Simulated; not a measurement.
TaSb2:

```
Ta Sb
1.0
     5.13767   -1.84888    0.00000
     5.13767    1.84888    0.00000
    -4.24569    0.00000    7.19933
Ta Sb
2 4
Direct
  0.15114 0.15114 0.18899
  0.84886 0.84886 0.81101
  0.59538 0.59538 0.88969
  0.40462 0.40462 0.11031
  0.85172 0.85172 0.46470
  0.14828 0.14828 0.53530
```

The cell is a database's computed one.

```yaml
Program: an electronic-structure code
Task: single point
Functional: PBEsol
Potentials_or_basis: built-in PAW
Cutoff: "420 eV (not typed: the program's choice for these potentials)"
k_mesh: 8 × 8 × 4
Occupations: fermi-dirac, width 0.05 eV
Spin: no spin polarisation
```

On this cell: pressure -3.0 GPa; largest force 0.103 eV/Å; band gap on the k mesh none (metal or under the smearing width).

The same run follows on a disturbed copy (atoms moved at random, drawn with an rms of 0.05 Å):

```xyz
6
Lattice="5.1377 -1.8489 0.0000 5.1377 1.8489 0.0000 -4.2457 0.0000 7.1993" Properties=species:S:1:pos:R:3 pbc="T T T"
Ta    0.7229   -0.0186    1.3884
Ta    5.2744   -0.0167    5.8116
Sb    2.3294   -0.0243    6.3946
Sb    3.7035    0.0287    0.7503
Sb    6.7490    0.0500    3.2948
Sb   -0.7152   -0.0102    3.8479
```

**Question.** What changes?

**Answer.** The energy (extrapolated to zero smearing) moves by +14.3 meV/atom; pressure -2.2 GPa; largest force 1.119 eV/Å; band gap on the k mesh none (metal or under the smearing width).

Forces on the atoms (eV/Å):
```
Ta   0.184  0.439 -1.012
Ta   0.195  0.186  0.252
Sb   0.036  0.083 -0.004
Sb  -0.379 -0.321  0.301
Sb   0.645 -0.466  0.535
Sb  -0.681  0.080 -0.071
```

Stress tensor (GPa, compression positive):
```
-2.22 -0.30  0.21
-0.30 -2.67 -0.54
 0.21 -0.54 -1.63
```

Caveats: the PAW data sets come from PBE, with cores solved anew for the run's functional, which leaves a small shift of forces and pressure.

Run times: of two timed runs behind this (PBEsol single point; inputs of 6 atoms), the shorter took 13 s of wall time and the longer 34 s, on 2 threads of AMD EPYC 7R43 (Zen 3). Launch command: `dft run input.yaml --threads 2 --pin off --max-ram 5632MiB --backend cpu --events-out ev --progress --plain --runs-dir out`. The hosts were shared, so the times are rough. The program was a development build.
